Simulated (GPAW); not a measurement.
## MoW in GPAW: convergence with convergence criteria

Input of the first run (convergence criteria density=0.001 energy=0.01 eigenstates=0.0001); the others differ in this setting and in those tied to it:

File run.py:

```python
from ase.dft.bandgap import bandgap
from ase.io import read, write
from ase.units import GPa
from gpaw import GPAW, PW

atoms = read('POSCAR')

calc = GPAW(mode=PW(600),
            xc='PBE',
            kpts={'size': (8, 8, 5), 'gamma': True},
            occupations={'name': 'fermi-dirac', 'width': 0.05},
            nbands=27,
            convergence={'density': 0.001, 'energy': 0.01, 'eigenstates': 0.0001},
            maxiter=100,
            txt='gpaw.txt')
atoms.calc = calc
energy = atoms.get_potential_energy()
forces = atoms.get_forces()
stress = atoms.get_stress()
calc.write('gs.gpw')
write('result.traj', atoms)
print(f'Energy: {energy:.6f} eV')
print('Forces (eV/A):')
print(forces.round(4))
print('Stress (GPa):', (stress / GPa).round(3))
print('Fermi level:', round(calc.get_fermi_level(), 4), 'eV')
print(f'Gap: {bandgap(calc)[0]:.4f} eV, direct: {bandgap(calc, direct=True)[0]:.4f} eV')
```

POSCAR

```
MoW
1.0
    1.5792827000     -2.2342993900      0.0000000000
    1.5792827000      2.2342993900      0.0000000000
    0.0000000000      0.0000000000      4.4865940400
W Mo
1 1
Direct
    0.5000000000      0.5000000000      0.5000000000
    0.0000000000      0.0000000000      0.0000000000
```

Potentials or basis: GPAW PAW data sets (gpaw-data 1.2.1), pw.

Command:

```console
$ OMP_NUM_THREADS=1 python run.py
```

The cell comes from a database or a generator and needn't be the stable form of this composition.

Hardware: 1 thread of Arm Neoverse V1, with other jobs on the host.

The values tried are density=0.001 energy=0.01 eigenstates=0.0001, default, density=1e-05 energy=1e-05, density=1e-05 forces=0.0001, density=1e-06 energy=1e-06 eigenstates=1e-10, loosest first. From which on does the pressure stay within 0.1 GPa of the tightest run that finished?

From default on.

| convergence criteria | energy less the tightest run, at zero smearing (meV/atom) | pressure (GPa) | SCF cycles | CPU time (s) | peak memory (GiB) |
| --- | --- | --- | --- | --- | --- |
| density=0.001 energy=0.01 eigenstates=0.0001 | 0.00 | 2.24 | 7 | 24 | 0.17 |
| default | 0.00 | 2.37 | 9 | 30 | 0.17 |
| density=1e-05 energy=1e-05 | 0.00 | 2.38 | 10 | 31 | 0.17 |
| density=1e-05 forces=0.0001 | 0.00 | 2.38 | 11 | 32 | 0.17 |
| density=1e-06 energy=1e-06 eigenstates=1e-10 | 0.00 | 2.38 | 12 | 37 | 0.17 |

Against the tightest run, the energy stays within 1 meV/atom from density=0.001 energy=0.01 eigenstates=0.0001 on. The tightest run that finished is the yardstick and may itself not be fully converged.

Spin-orbit coupling is left out, which matters for the levels of W.
